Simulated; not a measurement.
# Eu4Bi2O (I4/mmm): the equilibrium volume, part 2 of 2

Aim: the volume at which the pressure of Eu4Bi2O (I4/mmm) vanishes.

DFT PBE+U (U_eff = 3 eV on Eu 4f), scalar-relativistic, plane waves, PAW.

**3. Full relaxation**

Input file input.yaml:

```yaml
crystal:
  lattice:
    - [-2.47529909, 2.47529909, 8.60016169]
    - [2.47529909, -2.47529909, 8.60016169]
    - [2.47529909, 2.47529909, -8.60016169]
  atoms:
    - { symbol: Bi, position: [0.63973925, 0.63973925, 0.0], spin: -0.11 }
    - { symbol: Bi, position: [0.36026075, 0.36026075, 0.0], spin: -0.11 }
    - { symbol: Eu, position: [0.0, 0.5, 0.5], spin: 7.34 }
    - { symbol: Eu, position: [0.5, 0.0, 0.5], spin: 7.34 }
    - { symbol: Eu, position: [0.83585341, 0.83585341, 0.0], spin: 7.52 }
    - { symbol: Eu, position: [0.16414659, 0.16414659, 0.0], spin: 7.52 }
    - { symbol: O, position: [0.0, 0.0, 0.0] }
basis:
  ecutwfc: 420
kpoints:
  mp_grid: { grid: [10, 10, 10] }
hamiltonian:
  xc: pbe
  hubbard: { sites: [{ species: Eu, l: f, u_eff: 3.0 }] }
scf:
  occupations: { method: gaussian, width: 0.05 }
  lower_state_search: "off"
output:
  forces: true
  stress: true
  eigenvalues: true
  populations: true
  hubbard: { sites: [{ species: Eu, l: f }] }
  write_density: true
  write_potential: true
  elf: true
  volumetric_format: npy
magnetization:
  spin_polarized: true
relax:
  adjacent_minimum: "off"
  f_tol: 0.005
  max_steps: 80
  cell: { stress_tol: 0.05 }
```

On the command line:

```
> dft run input.yaml --threads 8 --pin off --max-ram 14336MiB --backend cpu --events-out ev --progress --plain --runs-dir out
```

Log:

```text
Warning: RAYON_NUM_THREADS=8 ignored (pool sized by the plan → 8); use --threads N
basis.fft_grid_basis auto: the FFT boxes are laid along the combinations [[1, -1, 0], [0, 1, 0], [1, 0, 1]] of the cell's own vectors, 7.001, 9.285 and 4.951 Å long. The dense box has 48×64×36 points. Along the cell's own vectors, as sized, it would have 64×64×64, 2.37 times as many. Of the 16 symmetry operations that the crystal satisfies within crystal.symmetry.tolerance (time reversal apart; of a slab, those that keep its plane) the dense box along the cell's own vectors carries 16, and the one as laid loses 14 of those. basis.fft_grid_basis: typed keeps the cell's own vectors: state it where this run's energies or levels are differenced outside the engine with another run's, or held beside a run that keeps those vectors. Those combinations have planes normal to reciprocal vector 3, as the cell's own vectors have. Each planar average written beside output.write_density, output.write_potential has a row for each plane of the box: 36. The volumetric files lie along those combinations, not along the cell's own vectors: a cube or XSF file states them, and fields.json those of NumPy files.
Bi: projections on atomic orbitals take those of the free atom [Xe 4f14] 5d10 6s2 6p3, of charge +0.00 (hamiltonian.pseudopotentials.projection_atoms); the dataset's partial waves leave at most 4.7e-5 of an orbital's norm unspanned inside its sphere
Eu: projections on atomic orbitals take those of the free atom [Kr 4d10] 4f7 5s2 5p6 5d0 6s2, of charge +0.00 (hamiltonian.pseudopotentials.projection_atoms); the dataset's partial waves leave at most 1.0e-3 of an orbital's norm unspanned inside its sphere
O: projections on atomic orbitals take those of the free atom [He] 2s2 2p4, of charge +0.00 (hamiltonian.pseudopotentials.projection_atoms); the dataset's partial waves leave at most 1.9e-8 of an orbital's norm unspanned inside its sphere
Engine: dft, aarch64-unknown-linux-gnu
Pseudopotentials: kind: paw
Pseudopotential: Bi, paw, valence charge 15, recommended cutoff 420 eV (normal), Bi.paw
Pseudopotential: Eu, paw, valence charge 17, recommended cutoff 420 eV (normal), Eu.paw
Pseudopotential: O, paw, valence charge 6, recommended cutoff 420 eV (normal), O.paw
Functional definition: PBE
  parameter kappa = 0.804
  parameter beta = 0.06672455060314922
  exchange = pbe_x(kappa = kappa, mu = beta*pi^2/3)
  correlation = pbe_c(beta = beta)
Crystal: 7 atoms, lattice volume = 210.776 Å³
Basis set: ecut = 420 eV, 4145 PW (Γ), FFT grids on a1−a2, a2, a1+a3, exchange–correlation on 96×128×72 points (8 copies of the dense FFT grid, shifted against one another)
Bands: 81, of which v1, the nominal top of the filled ones, is band 52 counted from 1 (51 counted from 0)
Symmetry: 16 space group operations
Space group: I4/mmm (ITA 139), of the structure as read, at distance tolerance 6.0e-5 Å
Magnetic group: BNS 139.531 (UNI 1191), of the structure as read, at distance tolerance 6.0e-5 Å
k-points: 102 of 1000
Non-local potential: Bi, projectors of the file, l = 0: 2, l = 1: 2, l = 2: 2, l = 3: 2
Non-local potential: Eu, projectors of the file, l = 0: 3, l = 1: 2, l = 2: 2, l = 3: 3
Non-local potential: O, projectors of the file, l = 0: 2, l = 1: 2, l = 2: 1
PAW form: soft (Blöchl's): semilocal exchange-correlation on the pseudo side does not see the compensation charge
PAW one-centre angular grid: Bi, 590 points (default); XC on 64 Gauss nodes
PAW one-centre angular grid: Eu, 590 points (default); XC on 64 Gauss nodes
PAW one-centre angular grid: O, 110 points (default); XC on 64 Gauss nodes
Initial density: superposition of atomic densities (chi_scale 0.1, normalization cell, long waves kept (reshape's long-wave potential 0.79 eV rms))
Starting moments: Σ|m| = 29.94 μB on 6 of 7 sites
Initial wavefunctions: pseudopotential atomic-orbital guess
Functional: x = pbe(κ = 0.804, μ = 0.2195149727645171), c = pbe(β = 0.06672455060314922)
SCF iter   1: F=—  HF=-60426.154685 eV  |F-HF|=—  |Δ(HF+E_count)|=         —  Δρ=2.63e-1 (↑2.63e-1 ↓2.06e-1)  dr2=1.30e1  dr2_m=1.05e2  M=28.000 μB ∫|m|=29.298 μB  β_m=0.30  ethr=3.10e-3  ⟨swp⟩=6.3  Hψ=65270  notcnv=0  defer=21
preconditioner: auto → Kerker (q_TF=auto, 2.425 Å⁻¹)  [metal: Δε(μ)=0.049 eV  Ē_g=15.171 eV  σ=0.050 eV  W_gap=0.49  n_scr=50 (ndim 8)  ℏωp=25.1 eV  f_vac=0.000  D(μ)=0.18/eV (n_scr^D=0)]
spin=Collinear: Kerker preconditioning applied to the charge; magnetization (m = ρ↑ − ρ↓) channel mixes plain (no charge-response kernel on spin).
SCF iter   2: F=—  HF=-60429.998115 eV  |F-HF|=—  |Δ(HF+E_count)|=    3.84e0  Δρ=1.75e-1 (↑1.75e-1 ↓1.46e-1)  dr2=5.96e0  dr2_m=4.94e1  M=28.000 μB ∫|m|=29.074 μB  β_m=0.30  ethr=3.10e-3  ⟨swp⟩=4.1  Hψ=37175  notcnv=0  defer=2072
SCF iter   3: F=—  HF=-60431.680365 eV  |F-HF|=—  |Δ(HF+E_count)|=    1.68e0  Δρ=1.08e-1 (↑1.08e-1 ↓1.07e-1)  dr2=2.01e0  dr2_m=2.22e1  M=28.000 μB ∫|m|=28.948 μB  β_m=1.00  ethr=3.10e-3  ⟨swp⟩=4.1  Hψ=41002  notcnv=0  defer=1899
SCF iter   4: F=—  HF=-60425.249368 eV  |F-HF|=—  |Δ(HF+E_count)|=    6.43e0  Δρ=1.44e-2 (↑1.44e-2 ↓1.09e-2)  dr2=3.72e-1  dr2_m=2.79e-1  M=28.000 μB ∫|m|=28.822 μB  β_m=0.30  ethr=1.93e-3  ⟨swp⟩=5.1  Hψ=43274  notcnv=0  defer=1935
SCF iter   5: F=—  HF=-60429.584972 eV  |F-HF|=—  |Δ(HF+E_count)|=    4.34e0  Δρ=7.47e-3 (↑3.20e-3 ↓7.47e-3)  dr2=1.24e-1  dr2_m=3.82e-2  M=28.000 μB ∫|m|=28.767 μB  β_m=0.30  ethr=3.58e-4  ⟨swp⟩=5.5  Hψ=39255  notcnv=0  defer=1909
SCF iter   6: F=—  HF=-60431.581986 eV  |F-HF|=—  |Δ(HF+E_count)|=    2.00e0  Δρ=4.12e-3 (↑1.91e-3 ↓4.12e-3)  dr2=4.97e-2  dr2_m=1.16e-2  M=28.000 μB ∫|m|=28.743 μB  β_m=0.30  ethr=1.20e-4  ⟨swp⟩=4.2  Hψ=37249  notcnv=0  defer=1856
Mixer restart at iter 6: flushing history
spin-set hold released at iteration 6 (site moments contracting): the magnetisation degrees of freedom join the quasi-Newton model from the next iteration; the mixer history was flushed
SCF iter   7: F=—  HF=-60432.680413 eV  |F-HF|=—  |Δ(HF+E_count)|=    1.10e0  Δρ=2.30e-3 (↑1.94e-3 ↓2.30e-3)  dr2=2.65e-2  dr2_m=5.59e-3  M=28.000 μB ∫|m|=28.728 μB  β_m=0.65  ethr=4.78e-5  ⟨swp⟩=4.8  Hψ=35481  notcnv=0  defer=1874
SCF iter   8: F=—  HF=-60433.710585 eV  |F-HF|=—  |Δ(HF+E_count)|=    1.03e0  Δρ=7.45e-3 (↑7.45e-3 ↓8.07e-4)  dr2=1.03e-1  dr2_m=3.07e-2  M=28.000 μB ∫|m|=28.664 μB  β_m=0.48  ethr=2.55e-5  ⟨swp⟩=5.6  Hψ=41100  notcnv=0  defer=1884
SCF iter   9: F=—  HF=-60433.683386 eV  |F-HF|=—  |Δ(HF+E_count)|=   2.72e-2  Δρ=1.16e-3 (↑1.16e-3 ↓9.09e-4)  dr2=7.15e-3  dr2_m=1.70e-3  M=28.000 μB ∫|m|=28.678 μB  β_m=0.74  ethr=2.55e-5  ⟨swp⟩=5.2  Hψ=40326  notcnv=0  defer=1927
SCF iter  10: F=—  HF=-60433.684106 eV  |F-HF|=—  |Δ(HF+E_count)|=   7.20e-4  Δρ=5.35e-4 (↑5.35e-4 ↓3.62e-4)  dr2=3.55e-3  dr2_m=1.96e-4  M=28.000 μB ∫|m|=28.673 μB  β_m=0.87  ethr=6.88e-6  ⟨swp⟩=3.0  Hψ=21307  notcnv=0  defer=1841
SCF iter  11: F=—  HF=-60433.683901 eV  |F-HF|=—  |Δ(HF+E_count)|=   2.05e-4  Δρ=5.00e-4 (↑5.00e-4 ↓1.35e-4)  dr2=1.18e-3  dr2_m=1.09e-4  M=28.000 μB ∫|m|=28.668 μB  β_m=0.70  ethr=3.41e-6  ⟨swp⟩=4.3  Hψ=26862  notcnv=0  defer=1876
SCF iter  12: F=—  HF=-60433.683537 eV  |F-HF|=—  |Δ(HF+E_count)|=   3.64e-4  Δρ=2.17e-4 (↑2.17e-4 ↓1.04e-4)  dr2=3.48e-4  dr2_m=3.37e-5  M=28.000 μB ∫|m|=28.669 μB  β_m=0.80  ethr=1.14e-6  ⟨swp⟩=3.7  Hψ=31539  notcnv=0  defer=1827
SCF iter  13: F=—  HF=-60433.683471 eV  |F-HF|=—  |Δ(HF+E_count)|=   6.66e-5  Δρ=4.06e-5 (↑3.38e-5 ↓4.06e-5)  dr2=1.34e-5  dr2_m=6.18e-7  M=28.000 μB ∫|m|=28.668 μB  β_m=0.79  ethr=3.35e-7  ⟨swp⟩=2.5  Hψ=22592  notcnv=0  defer=1820
SCF iter  14: F=—  HF=-60433.683580 eV  |F-HF|=—  |Δ(HF+E_count)|=   1.09e-4  Δρ=2.44e-5 (↑2.44e-5 ↓1.42e-5)  dr2=3.78e-6  dr2_m=9.84e-8  M=28.000 μB ∫|m|=28.669 μB  β_m=0.81  ethr=1.29e-8  ⟨swp⟩=2.1  Hψ=24871  notcnv=0  defer=1816
SCF iter  15: F=—  HF=-60433.683580 eV  |F-HF|=—  |Δ(HF+E_count)|=   3.32e-7  Δρ=9.28e-6 (↑9.28e-6 ↓6.84e-6)  dr2=7.54e-7  dr2_m=3.00e-8  M=28.000 μB ∫|m|=28.669 μB  β_m=0.84  ethr=3.63e-9  ⟨swp⟩=2.1  Hψ=20889  notcnv=0  defer=1815
SCF iter  16: F=—  HF=-60433.683580 eV  |F-HF|=—  |Δ(HF+E_count)|=   7.67e-8  Δρ=4.95e-6 (↑4.95e-6 ↓2.47e-6)  dr2=2.19e-7  dr2_m=8.49e-9  M=28.000 μB ∫|m|=28.669 μB  β_m=0.92  ethr=7.25e-10  ⟨swp⟩=2.2  Hψ=19109  notcnv=0  defer=1813
iter 17 did not close the SCF: its close was put off until two iterations running show no level that it waits for move by more than its bar (scf_convergence_deferred on its scf_iter line)
SCF iter  17: F=-60433.683580 eV  HF=-60433.683580 eV  |F-HF|=2.59e-9  |Δ(HF+E_count)|=   4.56e-8  Δρ=1.05e-6 (↑9.86e-7 ↓1.05e-6)  dr2=2.20e-8  dr2_m=5.28e-10  M=28.000 μB ∫|m|=28.669 μB  β_m=0.96  ethr=9.62e-11  ⟨swp⟩=20.6  Hψ=136403  notcnv=0
iter 18 did not close the SCF: its close was put off until two iterations running show no level that it waits for move by more than its bar (scf_convergence_deferred on its scf_iter line)
SCF iter  18: F=-60433.683580 eV  HF=-60433.683580 eV  |F-HF|=2.35e-9  |Δ(HF+E_count)|=   5.54e-9  Δρ=8.35e-7 (↑8.35e-7 ↓3.70e-7)  dr2=2.67e-9  dr2_m=4.43e-10  M=28.000 μB ∫|m|=28.669 μB  β_m=0.94  ethr=2.12e-11  ⟨swp⟩=6.7  Hψ=89196  notcnv=0
SCF iter  19: F=-60433.683580 eV  HF=-60433.683580 eV  |F-HF|=2.20e-9  |Δ(HF+E_count)|=  2.91e-11  Δρ=8.75e-7 (↑8.75e-7 ↓1.72e-7)  dr2=1.61e-9  dr2_m=3.64e-10  M=28.000 μB ∫|m|=28.669 μB  ethr=2.56e-12  ⟨swp⟩=6.0  Hψ=86189  notcnv=0
SCF 1 converged in 19 iterations: F = -60433.683580 eV  dr2 = 1.61e-9
relax step   1: F+E_penalty+E_count = -60433.68358019 eV  Δ(F+E_penalty+E_count) = +0.000e0 eV  max|allowed force component| = 7.651e-2 eV/Å  Δτ_max = 0.0000 Å  P = +0.866 GPa  Ω = 210.776 Å³  (19 SCF iters, dr2 threshold 1.00e-7 eV, accepted)
[... 22 lines left out ...]
relax step   2: F+E_penalty+E_count = -60433.68948151 eV  Δ(F+E_penalty+E_count) = -5.901e-3 eV  max|allowed force component| = 1.773e-2 eV/Å  Δτ_max = 0.0244 Å  P = -0.316 GPa  Ω = 216.728 Å³  energy of the carried Pulay correction = -4.833e-3 eV  (11 SCF iters, dr2 threshold 7.00e-7 eV, accepted)
[... 18 lines left out ...]
relax step   3: F+E_penalty+E_count = -60433.69289350 eV  Δ(F+E_penalty+E_count) = -3.412e-3 eV  max|allowed force component| = 3.401e-3 eV/Å  Δτ_max = 0.0053 Å  P = -0.015 GPa  Ω = 215.124 Å³  energy of the carried Pulay correction = -3.543e-3 eV  (10 SCF iters, dr2 threshold 4.03e-7 eV, accepted)
[... 14 lines left out ...]
relax step   4: F+E_penalty+E_count = -60433.69664469 eV  Δ(F+E_penalty+E_count) = -3.751e-3 eV  max|allowed force component| = 3.431e-3 eV/Å  Δτ_max = 0.0000 Å  P = -0.002 GPa  Ω = 215.124 Å³  stress off target by 4.66e-2 GPa  SCF on the basis re-selected at this cell (its energy is not comparable with the rows above)  (9 SCF iters)
basis re-selected at this cell: Δ(F+E_penalty+E_count) = -3.751e-3 eV, ΔP = +0.013 GPa vs the last step (what re-selecting the basis moved, of the pressure what is left beyond the Pulay correction that the steps carried, after the strain that the cell walked since its last selection, with what the two solves' SCF thresholds leave and, on support functions, any second-order correction that the steps lacked; it is no measure of the basis error at this ecutwfc). This SCF's stress stands 4.66e-2 GPa from its target on what of the cell is left free (relax.cell.stress_tol is 5.00e-2 GPa) and its largest allowed force component is 3.43e-3 eV/Å (relax.f_tol is 5.00e-3 eV/Å): within both
SCF converged after 9 iterations
Magnetization: 28.0000 μB (66.0000 up, 38.0000 down)
Absolute magnetization: 28.6694 μB (∫|ρ↑−ρ↓|, with the PAW one-centre terms)
Spin contamination: 0.0630 ħ² per cell (⟨S²⟩ above its minimum at these occupations)
Per-site moments (μB) at R_I (Å): [(-0.10104204244167511, 1.3969879455086962), (-0.10104204244167359, 1.396987945508697), (6.684672022080066, 1.02760023642708), (6.684672022080065, 1.02760023642708), (6.852262539413333, 1.181779616581425), (6.852262539413331, 1.181779616581425), (-0.09229589738438226, 1.02760023642708)]
Free energy (F): -60433.696645 eV
Harris-Foulkes:  -60433.696645 eV  (|F-HF|=0.00e0)
Internal energy: -60433.696359 eV  (E = F + TS)
E sigma→0 (E₀):  -60433.696502 eV
Entropy (-TS):   -0.000286 eV (-0.041 meV/atom)
Fermi energy:    10.756577 eV
--- Per-component energies (eV) ---
  E_band       = -237.908825
  E_kinetic    = 2186.373243
  E_local      = -12072.942633  (includes V_loc(G=0)·N_el)
  E_nonlocal   = 3077.139515
  E_hartree    = 4659.551568
  E_xc         = -1083.609128
  E_vxc        = -1192.725353  (∫ρ·V_xc dr)
  E_hubbard    = 0.422670  (on-site DFT+U / exact-exchange correction)
  E_vhub       = -40.904728  (the Hubbard potential's part of the band-sum identity)
  E_paw        = -47049.378394  (= ΣΔE_a)
  E_vpaw       = -1513.953694  (= ΣTr[D̂ρ^β])
  E_aug_tail   = 0.001514  (compensation charges beyond the density's cutoff)
  E_ewald      = -10151.254715
  E_smearing   = -0.000286  (= −TS)
  E_closure    = 0.000000  (closes the sum)
  Σ components = -60433.696645   (vs F -60433.696645, Δ=0.00e0)
--- Forces (eV/Å), atoms counted from 1 ---
  atom   1  Bi     0.00000000    -0.00000000    -0.00111140
  atom   2  Bi     0.00000000     0.00000000     0.00111140
  atom   3  Eu     0.00000000     0.00000000     0.00000000
  atom   4  Eu     0.00000000     0.00000000     0.00000000
  atom   5  Eu     0.00000000    -0.00000000    -0.00343124
  atom   6  Eu     0.00000000     0.00000000     0.00343124
  atom   7  O     -0.00000000     0.00000000     0.00000000
  max |Σ_I F_I| component: 1.30e-18 eV/Å
--- Stress (GPa, compression-positive) ---
       -0.026725      -0.000000       0.000000
       -0.000000      -0.026725       0.000000
        0.000000      -0.000000       0.046623
  P = ⅓ Tr σ = -0.0023 GPa (-0.023 kbar)
--- Band table (eV; the first three rows and the last of 204) ---
  k-point 0 ↑: bands = ["-30.4155", "-30.4128", "-30.0672", "-29.9813", "-11.1820", "-11.1773", "-11.1768", "-11.1763", "-11.1763", "-11.1735", "-11.1709", "-11.1691", "-11.1691", "-11.1648", "-9.3579", "-9.3437", "-9.3147", "-9.3147", "-9.2660", "-9.2660", "-9.1581", "-9.1581", "-8.9381", "-8.8546", "-8.6549", "-8.6549", "-7.2818", "0.2693", "0.6673", "6.6799", "7.3465", "7.3751", "7.3751", "9.0195", "9.0195", "9.1833", "9.2227", "9.2227", "9.4979", "9.4998", "9.5031", "9.5194", "9.5336", "9.5336", "9.5489", "9.5494", "9.5494", "9.5925", "9.6800", "9.6800", "9.7280", "9.7992", "9.7992", "9.8031", "9.8046", "9.8046", "9.8769", "9.8915", "9.8915", "9.9345", "9.9530", "10.0422", "10.0422", "10.7306", "10.8805", "10.8805", "10.9454", "10.9700", "11.1240", "11.1262", "11.3911", "11.6589", "11.6589", "12.6778", "13.1742", "13.4113", "13.5422", "14.6096", "14.6096", "14.7981", "14.7981"]
[... 3 lines left out ...]
Occupation matrices written to <dir>
--- Relaxed structure (3 steps of the walk, 3 accepted, 1 SCFs on fresh bases) ---
  F+E_penalty+E_count = -60433.69664469 eV   max|allowed force component| = 3.431e-3 eV/Å   (the final SCF, on the basis selected at the relaxed cell)
  cell:  # Å, volume = 215.1241 Å³
    - [-2.4911520883080724, 2.4911520883080724, 8.666198631841455]
    - [2.4911520883080724, -2.4911520883080724, 8.666198631841455]
    - [2.4911520883080724, 2.4911520883080724, -8.666198631841455]
  atoms:
    - { symbol: Bi, position: [0.6393137295913384, 0.6393137295913384, 1.0523758732367089e-34] }
    - { symbol: Bi, position: [0.36068627040866186, 0.36068627040866186, 8.536070034168361e-35] }
    - { symbol: Eu, position: [-2.881546282012502e-20, 0.5, 0.5] }
    - { symbol: Eu, position: [0.5, -2.8815462820125017e-20, 0.5] }
    - { symbol: Eu, position: [0.8347072110662621, 0.8347072110662621, -2.3969606002042627e-35] }
    - { symbol: Eu, position: [0.16529278893373797, 0.16529278893373797, -1.125171575322207e-35] }
    - { symbol: O, position: [-2.8815462820125e-20, -2.8815462820125113e-20, -1.5988861982146324e-34] }
--- Löwdin populations: 7 sites ---
  site symbol       q [e]    m [muB]
     0     Bi     15.3206    -0.1685
     1     Bi     15.3206    -0.1685
     2     Eu     16.7487     7.0987
     3     Eu     16.7487     7.0987
     4     Eu     16.5892     7.1102
     5     Eu     16.5892     7.1102
     6      O      6.5651    -0.1040
  spilling = 0.001135 (of n_electrons = 104.000000)
--- Occupation matrices: 4 shells (run DFT+U table (all-electron-ortho-atomic); ε = 8.25e-5) ---
  Eu2 f_4F: site group D2h (mmm)
  Eu2 f_4F up     Tr n = 6.9189  λ = 0.971 0.986 0.988 0.992 0.993 0.993 0.996  [x(x2-3y2) 0.67 B2u(1.00) | xyz 1.00 Au(1.00) | yz2 0.95 B3u(1.00) | z(x2-y2) 0.76 B1u(1.00) | xz2 0.67 B2u(1.00) | y(3x2-y2) 0.95 B3u(1.00) | z3 0.76 B1u(1.00)]
  Eu2 f_4F dn     Tr n = 0.0198  λ = 0.001 0.001 0.002 0.002 0.004 0.004 0.007  [xz2 0.63 B2u(1.00) | xyz 1.00 Au(1.00) | 2× z3 0.45 B1u(0.50) | y(3x2-y2) 0.77 B3u(1.00) | z(x2-y2) 0.90 B1u(1.00) | x(x2-3y2) 0.63 B2u(1.00)]
  Eu3 f_4F: site group D2h (mmm)
  Eu3 f_4F up     Tr n = 6.9189  λ = 0.971 0.986 0.988 0.992 0.993 0.993 0.996  [y(3x2-y2) 0.67 B2u(1.00) | xyz 1.00 Au(1.00) | xz2 0.95 B3u(1.00) | z(x2-y2) 0.76 B1u(1.00) | yz2 0.67 B2u(1.00) | x(x2-3y2) 0.95 B3u(1.00) | z3 0.76 B1u(1.00)]
  Eu3 f_4F dn     Tr n = 0.0198  λ = 0.001 0.001 0.002 0.002 0.004 0.004 0.007  [yz2 0.63 B2u(1.00) | xyz 1.00 Au(1.00) | 2× z3 0.45 B1u(0.50) | x(x2-3y2) 0.77 B3u(1.00) | z(x2-y2) 0.90 B1u(1.00) | y(3x2-y2) 0.63 B2u(1.00)]
  Eu4 f_4F: site group C4v (4mm)
  Eu4 f_4F up     Tr n = 6.9682  λ = 0.992 0.995 0.995 0.996 0.996 0.997 0.997  [z3 1.00 A1(1.00) | 2× x(x2-3y2) 0.35 E(1.00) | xyz 1.00 B2(1.00) | z(x2-y2) 1.00 B1(1.00) | 2× xz2 0.35 E(1.00)]
  Eu4 f_4F dn     Tr n = 0.0098  λ = 0.000 0.001 0.001 0.001 0.002 0.002 0.003  [z(x2-y2) 1.00 B1(1.00) | 3× xyz 0.33 E(0.67) | 2× x(x2-3y2) 0.27 E(1.00) | z3 1.00 A1(1.00)]
  Eu5 f_4F: site group C4v (4mm)
  Eu5 f_4F up     Tr n = 6.9682  λ = 0.992 0.995 0.995 0.996 0.996 0.997 0.997  [z3 1.00 A1(1.00) | 2× x(x2-3y2) 0.35 E(1.00) | xyz 1.00 B2(1.00) | z(x2-y2) 1.00 B1(1.00) | 2× xz2 0.35 E(1.00)]
  Eu5 f_4F dn     Tr n = 0.0098  λ = 0.000 0.001 0.001 0.001 0.002 0.002 0.003  [z(x2-y2) 1.00 B1(1.00) | 3× xyz 0.33 E(0.67) | 2× x(x2-3y2) 0.27 E(1.00) | z3 1.00 A1(1.00)]
  Tr n, λ and their labels are of the run-group-symmetrised matrices; stabiliser: 16 of 32 elements of G0×{1,Θ} (closed), max defect 3.1e-15 at τ = 1.7e-5
```

It took 4.7 min on 8 threads of Arm Neoverse V1, shared host; peak memory 3.5 GiB.

How the relaxation went:

| step | energy from step 1 (meV/atom) | largest force component (eV/Å) | pressure (GPa) | volume (Å³/atom) |
| --- | --- | --- | --- | --- |
| 1 | 0.0 | 0.077 | 0.87 | 30.111 |
| 2 | -0.8 | 0.018 | -0.32 | 30.961 |
| 3 | -1.3 | 0.003 | -0.02 | 30.732 |
| 4 | -1.9 | 0.003 | 0.00 | 30.732 |

Step 1 is the start. Step 4 repeats the geometry before it on a plane-wave basis chosen anew for the final cell, which shifts the energy by -0.5 meV/atom.

Read off: volume 30.732 Å³/atom, pressure 0.00 GPa, metallic, spin moments in the atoms' spheres Bi -0.10; Eu 6.68, 6.85; O -0.09 μB.

**4. The cell, before and after**

How the cell compares, before and after:

| cell as typed | before | after | change |
| --- | --- | --- | --- |
| a (Å) | 9.285 | 9.355 | +0.7 % |
| b (Å) | 9.285 | 9.355 | +0.7 % |
| c (Å) | 9.285 | 9.355 | +0.7 % |
| α (°) | 149.08 | 149.11 | +0.03° |
| β (°) | 149.08 | 149.11 | +0.03° |
| γ (°) | 44.30 | 44.25 | -0.05° |
| volume (Å³/atom) | 30.111 | 30.732 | +2.1 % |
| shortest distance (Å) | 2.475 | 2.491 | +0.6 % |
| space group | I4/mmm | I4/mmm | same |

**5. Summary of results**

The summary covers parts 1 to 2. Changes of volume or cell count from the first structure of part 1.

```
               quantity                                                                       value
                 volume                                                              30.732 Å³/atom
               pressure                                                                    0.00 GPa
      conventional cell  a = 4.982 Å, b = 4.982 Å, c = 17.332 Å, α = 90.00°, β = 90.00°, γ = 90.00°
        gap on the mesh                                                                none (metal)
spin moments in spheres                                         Bi -0.10; Eu 6.68, 6.85; O -0.09 μB
```

**Reading.** From the first run shown, the volume went from 30.11 to 30.73 Å³/atom (+2.1 %) in 2 runs, where the pressure is zero within 0.01 GPa. Open d and f shells can converge to several self-consistent states; these numbers belong to the ones reached here. Spin–orbit coupling is left out, though the cell holds Bi; in elements this heavy it can shift levels and gaps by tenths of an eV. No dispersion term is included, so distances between weakly bound layers or units are the least certain numbers.
